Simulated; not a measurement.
The cell is OsSi (P2_13) from a database structure; cell and atoms were relaxed with r2SCAN. It is cubic, P2_13 (No. 198); a = 4.758 Å in the conventional setting, 13.46 Å³ an atom. Si is surrounded by 7 Os at 2.37–2.77 Å; Os is surrounded by 7 Si at 2.37–2.77 Å.

```yaml
crystal:
  lattice:
    - [4.75780, 0.00000, 0.00000]
    - [0.00000, 4.75780, 0.00000]
    - [0.00000, 0.00000, 4.75780]
  atoms:
    - { symbol: Si, position: [0.16445, 0.33555, 0.66445] }
    - { symbol: Si, position: [0.33555, 0.66445, 0.16445] }
    - { symbol: Si, position: [0.66445, 0.16445, 0.33555] }
    - { symbol: Si, position: [0.83555, 0.83555, 0.83555] }
    - { symbol: Os, position: [0.87640, 0.62360, 0.37640] }
    - { symbol: Os, position: [0.62360, 0.37640, 0.87640] }
    - { symbol: Os, position: [0.37640, 0.87640, 0.62360] }
    - { symbol: Os, position: [0.12360, 0.12360, 0.12360] }
```

The questions ask for values computed with a plane-wave code on this geometry. Calculated for a static, non-magnetic cell.

Given (6×6×6 mesh): r2SCAN gives an indirect gap of 0.62 eV, from Γ–X (0.55 of the way from Γ) to k = (0, -0.083, 0.385); the least direct gap is 0.67 eV at Γ–X (0.67 of the way from Γ).

Problem. How does the gap change from r2SCAN to PBE+SOC (6×6×6)?

Solution. PBE+SOC gives an indirect gap of 0.23 eV, from Γ–X (0.55 of the way from Γ) to k = (0, -0.083, 0.385); the least direct gap is 0.28 eV at Γ–X (0.67 of the way from Γ). The gap differs by -0.39 eV from r2SCAN's.

Problem. How does the gap change from r2SCAN to HSE06 (4×4×4)?

Solution. HSE06 gives an indirect gap of 1.15 eV, from Γ–X (0.55 of the way from Γ) to k = (0, -0.083, 0.385); the least direct gap is 1.20 eV at Γ–X (0.67 of the way from Γ). The gap differs by +0.53 eV from r2SCAN's.

Problem. What does PBE0 give for the gap (4×4×4 mesh)?

Solution. With PBE0 the valence top lies at Γ–X (0.55 of the way from Γ) and the conduction bottom at k = (0, -0.083, 0.385), 1.83 eV higher; the smallest vertical gap, at Γ–X (0.67 of the way from Γ), is 1.88 eV. The gap differs by +1.21 eV from r2SCAN's.

Problem. What are ε∞ and the Born charges with r2SCAN?

Solution. ε∞: 21.04 in all directions. Born charges, averaged over directions: Si +4.25, Os -4.25 e.

Problem. What do these levels agree on?

Solution. Among these functionals the gap stays indirect.

Only the levels marked +SOC include spin-orbit coupling.

Where an edge lies off the special points, it is a point of the mesh or the k point where a search put PBE's edge or least direct gap, reused for the other functionals, whose own edges may lie a little apart.

Coordinates of k points refer to the reciprocal vectors of the primitive cell of the runs.

The meshes of the hybrids are coarse, so their gaps aren't converged to the digits shown.

PBE's own run along the path (0.52 eV) came before the search for the edges and missed one, so it isn't listed.

Time and hardware: 8 timed runs behind this (inputs of 8 atoms) needed 8.4 to 99 s of wall time each (median 31 s), on 4 threads of Arm Neoverse V1. Of these: PBE band structure, 8.4 s; r2SCAN single point, 8.5 s; PBE relaxation, 15 s; r2SCAN relaxation, 33 s; HSE06 single point, 94 s; PBE0 single point, 99 s. Launch command: `dft run input.yaml --threads 4 --pin off --max-ram 5529MiB --backend cpu --events-out ev --progress --plain --runs-dir out`. Each time covers all that its run computed. The hosts were shared, and the program was a development build.
